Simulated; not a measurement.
Density of states of MnSe (Fm-3m, a = 5.382 Å, b = 5.382 Å, c = 5.382 Å, α = 90.00°, β = 90.00°, γ = 90.00°), in states per eV and primitive cell, averaged over bins of 0.3 eV. Computed with DFT PBE, scalar-relativistic, plane waves, PAW.

Settings: cutoff 420 eV, Γ-centred mesh 14×14×14 on the computed 2-atom cell, Gaussian smearing of 0.10 eV; collinear spin from starting moments 4.6 0.11 μB.

The cell is relaxed at this level. The states (both spins) are summed by tetrahedra on a 21×21×21 mesh at the self-consistent density. Energies are bin centres; the table starts no lower than −8 eV and ends at 6 eV, or lower where the solved bands end.

It is a metal at this level.

```csv
E − E_F (eV),total,Mn 3d down,Mn 3d up,Se 4p up,Se 4p down,Mn 4s up,Mn 4s down
-6.90,0.11,0.00,0.01,0.07,0.00,0.03,0.00
-6.60,0.29,0.00,0.04,0.19,0.00,0.06,0.00
-6.30,0.63,0.01,0.09,0.35,0.06,0.09,0.02
-6.00,1.34,0.02,0.18,0.72,0.20,0.14,0.05
-5.70,1.23,0.03,0.12,0.55,0.35,0.06,0.08
-5.40,1.59,0.07,0.08,0.19,1.06,0.02,0.13
-5.10,1.34,0.04,0.25,0.50,0.44,0.02,0.05
-4.80,2.20,0.02,1.00,0.87,0.22,0.02,0.03
-4.50,2.56,0.04,1.21,0.84,0.40,0.01,0.02
-4.20,1.70,0.06,0.70,0.41,0.46,0.01,0.02
-3.90,1.39,0.08,0.50,0.21,0.54,0.00,0.02
-3.60,1.28,0.13,0.31,0.08,0.71,0.00,0.02
-3.30,3.91,0.39,1.85,0.13,1.47,0.01,0.02
-3.00,5.87,0.28,4.42,0.08,1.03,0.01,0.00
-2.70,3.32,0.12,2.26,0.31,0.45,0.12,0.00
-2.40,1.68,0.06,0.95,0.28,0.25,0.07,0.00
-2.10,1.12,0.03,0.55,0.31,0.14,0.04,0.00
-1.80,0.96,0.01,0.43,0.38,0.08,0.03,0.00
-1.50,0.89,0.00,0.34,0.46,0.03,0.02,0.00
-1.20,0.69,0.00,0.27,0.37,0.00,0.02,0.00
-0.90,0.62,0.01,0.23,0.34,0.00,0.01,0.00
-0.60,0.68,0.10,0.20,0.33,0.00,0.01,0.00
-0.30,0.77,0.22,0.17,0.31,0.01,0.00,0.00
0.00,0.97,0.42,0.16,0.30,0.02,0.00,0.01
0.30,1.47,0.98,0.13,0.25,0.03,0.00,0.01
0.60,2.09,1.88,0.00,0.00,0.04,0.03,0.03
0.90,3.56,3.24,0.00,0.00,0.07,0.04,0.08
1.20,4.70,4.25,0.00,0.01,0.16,0.05,0.13
1.50,1.64,1.28,0.00,0.01,0.16,0.06,0.04
1.80,1.16,0.80,0.00,0.02,0.16,0.08,0.02
2.10,0.96,0.55,0.00,0.02,0.16,0.09,0.04
2.40,0.84,0.40,0.00,0.03,0.15,0.10,0.05
2.70,0.80,0.30,0.00,0.04,0.14,0.12,0.06
3.00,0.59,0.08,0.01,0.05,0.05,0.14,0.07
3.30,0.70,0.01,0.01,0.07,0.02,0.17,0.08
3.60,0.84,0.02,0.01,0.09,0.03,0.19,0.10
3.90,0.97,0.03,0.01,0.11,0.04,0.21,0.12
4.20,0.77,0.04,0.00,0.03,0.06,0.06,0.16
4.50,0.83,0.04,0.00,0.02,0.06,0.04,0.15
4.80,0.95,0.04,0.00,0.03,0.06,0.05,0.14
5.10,0.99,0.04,0.00,0.03,0.07,0.05,0.14
5.40,0.89,0.02,0.01,0.03,0.03,0.04,0.07
5.70,1.38,0.03,0.01,0.03,0.05,0.04,0.08
```

The columns after the total are the main Löwdin projections on the occupied valence shells of the potentials; 2 others are left out. The rest of the total lies in those, in shells that are empty in the free atom, which aren't projected, and between the atoms.

The cell holds one magnetic atom, so it can only be ferromagnetic; an antiferromagnetic order may lie lower.

Only this magnetic start was tried.

Time and hardware: 3 timed runs behind this (inputs of 2 to 29 atoms) took 9.8 to 96 s of wall time each, on 1 to 10 threads of Intel Xeon Platinum 8259CL (Skylake/Cascade Lake), where recorded. Launch command of the longest: `dft run input.yaml --threads 10 --pin off --max-ram 40960MiB --backend cpu --events-out ev --progress --plain --runs-dir out`. Some hosts were shared with other jobs. The program was a development build.
